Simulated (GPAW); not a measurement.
The system is Ni3Pt.

```
Pt Ni
1.0
     3.62457    0.00000    0.00000
     0.00000    3.62457    0.00000
     0.00000    0.00000    3.62457
Pt Ni
1 3
Direct
  0.00000 0.00000 0.00000
  0.50000 0.50000 0.00000
  0.00000 0.50000 0.50000
  0.50000 0.00000 0.50000
```

The cell comes from a database or a generator and needn't be the stable form of this composition.

Base run:

| Quantity | Value |
| --- | --- |
| Program | GPAW 26.7.0 |
| Functional | PBEsol |
| Potentials or basis | PAW data sets generated in the run's folder for this functional |
| Cutoff | 600 eV |
| Basis | pw |
| k mesh | 6 × 6 × 6 |
| Occupations | fermi-dirac, width 0.05 eV |
| Spin | collinear spin, ferromagnetic start |
| Starting moments | [0.0, 1.0, 1.0, 1.0] μB |
| Hubbard terms | Ni d U = 6 eV |

Its results: pressure 10.9 GPa; net moment 2.98 μB per cell; site moments Pt -0.00; Ni +1.00 μB.

Q: After a change of settings the same cell gave: pressure 3.2 GPa; net moment 2.94 μB per cell; site moments Pt +0.16; Ni +0.97 μB. Which change was it?
A. hubbard terms from Ni d U = 6 eV to none; band points from 100 to 60
B. hubbard terms from Ni d U = 6 eV to none
C. hubbard terms from Ni d U = 6 eV to Ni d U = 4 eV
D. hubbard terms from Ni d U = 6 eV to Ni d U = 1 eV

A: C.

Caveats: the stock nickel data set gives pressures a few GPa off other programs; the U is typed as a test and isn't derived for this compound.

Not every run made on this cell is shown here.

Wall times with 4 atoms in the input: PBEsol single point, 87 s; PBEsol+U band structure (6 runs), 2.4 to 3.3 min each; PBEsol band structure (2 runs), 2.3 to 3.3 min each. They ran on one thread of AMD EPYC 9R45 (Zen 5) or Arm Neoverse V2. The times give a sense of scale, and aren't a controlled comparison. The hosts were shared with other jobs.
